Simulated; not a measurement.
# LaHg2 (P6/mmm): equation of state

The task here is to estimate one member of a computed series from the others.

Computed with an electronic-structure code (DFT PBEsol, scalar-relativistic, plane waves, PAW, unless a step's input says otherwise).

1 further run of the same task is left out (it didn't finish).

### The system as given

The structure is hexagonal, space group P6/mmm (No. 191). The conventional cell has a = 5.003 Å, b = 5.003 Å, c = 3.475 Å, α = 90.00°, β = 90.00°, γ = 120.00°. Around La (site symmetry 6/mmm) lie 12 Hg at 3.37 Å and 2 La at 3.48 Å. Hg (site symmetry -6m2) is surrounded by 3 Hg at 2.89 Å.

Structure file:

```cif
data_structure
_symmetry_space_group_name_H-M 'P6/mmm'
_symmetry_Int_Tables_number 191
_cell_length_a 5.0033
_cell_length_b 5.0033
_cell_length_c 3.4753
_cell_angle_alpha 90.000
_cell_angle_beta 90.000
_cell_angle_gamma 120.000
_cell_volume 75.34
loop_
_atom_site_label
_atom_site_type_symbol
_atom_site_symmetry_multiplicity
_atom_site_Wyckoff_symbol
_atom_site_fract_x
_atom_site_fract_y
_atom_site_fract_z
_atom_site_occupancy
La1 La 1 a 0.00000 0.00000 0.00000 1
Hg1 Hg 2 d 0.33333 0.66667 0.50000 1
```

An earlier run at PBEsol left this cell at 25.113 Å³/atom and -0.01 GPa (8×8×8 mesh).

Volume factors to run: 0.980, 1.020, 0.960, 1.040.

Set-up of the first run:

File input.yaml:

```yaml
crystal:
  lattice:
    - [4.9697082833, 0.0, 0.0]
    - [-2.4848541417, 4.3038936227, 0.0]
    - [0.0, 0.0, 3.4519257921]
  atoms:
    - { symbol: La, position: [0.0, 0.0, 0.0] }
    - { symbol: Hg, position: [0.3333333333, 0.6666666667, 0.5004952169] }
    - { symbol: Hg, position: [0.6666666667, 0.3333333333, 0.4995047831] }
basis:
  ecutwfc: 420
  ecutrho_ratio: 4
kpoints:
  mp_grid: { grid: [8, 8, 8] }
hamiltonian:
  xc: pbesol
scf:
  occupations: { method: gaussian, width: 0.05 }
output:
  forces: true
  stress: true
  eigenvalues: true
relax:
  f_tol: 0.01
  max_steps: 40
  cell: { stress_tol: 0.1, fix: [volume] }
```

On the command line:

```console
> dft run input.yaml --threads 4 --pin off --max-ram 4096MiB --backend cpu --events-out ev --progress --plain --runs-dir out
```

Among the steps run: Volume × 0.980; Volume × 1.020; Volume × 0.960; Scaling the volume by 1.040.

One of the session's tables, all rows but one given; the rest of the session is left out.

It belongs to the step «The fit». 

```
volume (Å³/atom)  energy (meV/atom)  pressure (GPa)
          24.109               7.88            2.53
          24.611               1.91            1.26
          25.113               0.00           -0.01
          25.616                  ?               ?
          26.118               6.90           -2.17
```

Estimate the missing values for volume (Å³/atom) = 25.616.

Worked estimate for «energy (meV/atom)». A straight line through the neighbours (25.113, 0.00) and (26.118, 6.90) gives 0.00 + (6.90 − 0.00) × (25.616 − 25.113) / (26.118 − 25.113) = 3.45; a parabola fitted to 3 rows on both sides gives 1.67.

**Answer.** energy (meV/atom): 1.80; pressure (GPa): -1.16. In «energy (meV/atom)» the line misses by +1.65 and the parabola by -0.13.

Wall times with 3 atoms in the input, where recorded: PBEsol fixed-volume relaxation (4 runs), 11 to 15 s each; PBEsol single point, 20 s. They ran on 4 threads (processor not recorded). Each time covers all that its run computed. The program was a development build.
